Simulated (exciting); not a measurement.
IrPt3, 4 atoms in the cell. The structure is cubic, space group Pm-3m (No. 221). The conventional cell has a = 3.898 Å, b = 3.898 Å, c = 3.898 Å, α = 90.00°, β = 90.00°, γ = 90.00°. Pt (site symmetry 4/mmm) is surrounded by 8 Pt at 2.76 Å and 4 Ir at 2.76 Å. Ir (site symmetry m-3m) has 12 Pt at 2.76 Å as nearest neighbours. The cell comes from a database or a generator and needn't be the stable form of this composition. The cell isn't the ideal one: volume scaled by 0.96.

- Program: exciting sodium
- Task: real-space fields
- Functional: LDA
- Potentials or basis: all-electron LAPW+lo, shipped species files, valence relativity iora*
- rgkmax: 8
- k mesh: 4 × 4 × 4
- Occupations: methfessel-paxton-2, width 0.1 eV
- Spin: spin-orbit coupling, no magnetisation
- outputlevel: normal
- gmaxvr (cutoff of density and potential): 14 1/bohr
- lmaxapw (and lmaxmat): 10
- lmaxvr: 8
- nempty: 82
- Valence relativity: iora*
- epsengy: 1e-05 Ha
- epspot: 1e-05 Ha
- maxscl: 60
- Muffin-tin radii: Pt 2.3, Ir 2.3 bohr

Potentials or basis: all-electron LAPW+lo, shipped species files, valence relativity iora*.

Run with:

```bash
$ OMP_NUM_THREADS=1 python run_exciting.py
```

Hardware: 1 thread of Arm Neoverse V2, with other jobs on the host.

**Question.** Estimate the wall time of this run.

**Answer.** Run time: 11 min on 1 thread of Arm Neoverse V2, with other jobs on the host, peak memory 0.26 GiB. Counts: scf iterations 29, plane waves 300.
